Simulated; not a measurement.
NdSb:

```
Nd Sb
1.0
     0.00000    3.16900    3.16900
     3.16900    0.00000    3.16900
     3.16900    3.16900    0.00000
Nd Sb
1 1
Direct
  0.00000 0.00000 0.00000
  0.50000 0.50000 0.50000
```

Alike in all runs: program unnamed; functional PBEsol; potentials or basis built-in PAW; cutoff 420 eV (not typed: the program's choice for these potentials); k mesh 7 × 7 × 7; occupations fermi-dirac, width 0.05 eV.

The same cell was started in several ways:

```csv
start,free energy over the lowest (meV/atom),net moment (μB),site or absolute moments (μB),gap
"collinear spin, random start of up to 1.44 μB",0.0,-3.09,Nd -3.15; Sb +0.09,none (metal or under the smearing width)
"collinear spin, ferromagnetic start of up to 3 μB",0.0,3.09,Nd +3.15; Sb -0.09,none (metal or under the smearing width)
no spin polarisation,820.2,-,-,none (metal or under the smearing width)
"collinear spin, ferromagnetic start of up to 4.5 μB",0.0,3.09,Nd +3.15; Sb -0.09,none (metal or under the smearing width)
```

Allowing spin polarisation gains 820 meV/atom. A still lower state may exist.

Caveats: without U or exact exchange the f levels are misplaced, which can close gaps and shift moments and volumes; the magnetic or orbital state may not be the lowest (some runs); spin-orbit coupling is left out, which moves the levels of the heavy elements (some runs).

Run times: 4 timed runs behind this (PBEsol single point; inputs of 2 atoms) took 1.4 to 47 s of wall time each, on 2 threads of Arm Neoverse V1. Launch command: `dft run input.yaml --threads 2 --pin off --max-ram 5632MiB --backend cpu --events-out ev --progress --plain --runs-dir out`. The hosts were shared with other jobs. The program was a development build.
